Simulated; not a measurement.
Runs of the program on Ti2Sn. The structure is hexagonal, space group P6_3/mmc (No. 194). The conventional cell has a = 4.653 Å, b = 4.653 Å, c = 5.700 Å, α = 90.00°, β = 90.00°, γ = 120.00°. Around Sn (site symmetry -6m2) lie 11 Ti at 2.69 to 3.04 Å. Ti (site symmetry -3m) has 8 Ti at 2.85 to 3.04 Å and 6 Sn at 3.04 Å as nearest neighbours. Around Ti (site symmetry -6m2) lie 5 Sn at 2.69 to 2.85 Å and 6 Ti at 3.04 Å.

| task | level | cutoff (eV) | basis error allowed | pressure (GPa) |
| --- | --- | --- | --- | --- |
| band structure | r2SCAN | 246 | 0.002 eV/atom | 2.7 |
| single point | PBEsol | 265 | 0.001 eV/atom | -0.5 |
| band structure | PBEsol | 245 | 0.002 eV/atom | -0.5 |
| band structure | LDA | 245 | 0.002 eV/atom | (a) |

Alike in all rows: potentials or basis all-electron LAPW, scalar-relativistic; no spin polarisation; cell as given; k mesh 7 × 7 × 5; smearing fermi-dirac 0.05 eV.

**Question.** Fill in the values left out.

**Answer.** (a) -4.4.

Not every run made on this cell is shown here.

Cost: 4 timed runs behind this (inputs of 6 atoms) needed 11 to 27 s of wall time each, on 4 threads of AMD EPYC 7R43 (Zen 3) or Arm Neoverse V2. Of these: PBEsol single point, 11 s; r2SCAN band structure, 27 s. Each time covers all that its run computed. The hosts were shared with other jobs. The program was a development build.
